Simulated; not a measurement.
Li4Be3As3BrO12 — 75As nuclear quadrupole resonance

Cell: a Materials Project structure (computed, not necessarily an observed phase), atoms as given.

Space group P-43n (No. 218); a = 8.4137 Å.

```
site  Wyckoff  site symmetry       x       y       z
  Li       8e            .3.  0.1804  0.1804  0.1804
  Be       6d           -4..  0.2500  0.0000  0.5000
  As       6c           -4..  0.2500  0.5000  0.0000
  Br       2a            23.  0.0000  0.0000  0.0000
   O      24i              1  0.1441  0.1366  0.4097
```

One atom of each set is listed.

Level of theory: DFT, PBE, plane waves and PAW, scalar-relativistic, 420 eV cutoff, Γ-centred 3×3×3 k-points, Fermi–Dirac smearing 0.02 eV.

75As: I = 3/2, Q = 311.0 mb (year-2017 value). Static lattice, zero field.

**Question.** Predict the zero-field 75As lines of each site.

**Answer.** For I = 3/2 there is one line, ν = (|C_Q|/2)(1 + η²/3)^½.

```csv
site,atoms,V_zz (10²¹ V/m²),C_Q (MHz),η,line frequencies (MHz)
As,6,-0.61,-4.61,0.00,2.31
```

An axis of threefold or higher order runs through As, so V_zz lies along it and η is zero.

The largest force is 0.4 eV/Å, so the atoms aren't at the calculated equilibrium and relaxing them would move these values.

The run took 73 s of wall time (73 s of CPU time) and 1.1 GiB at its peak, on 1 thread of Arm Neoverse V2 (aarch64; 8 cores open to the job, memory cap 2.5 GiB, no GPU), a shared host with a load of 0.3 a core.
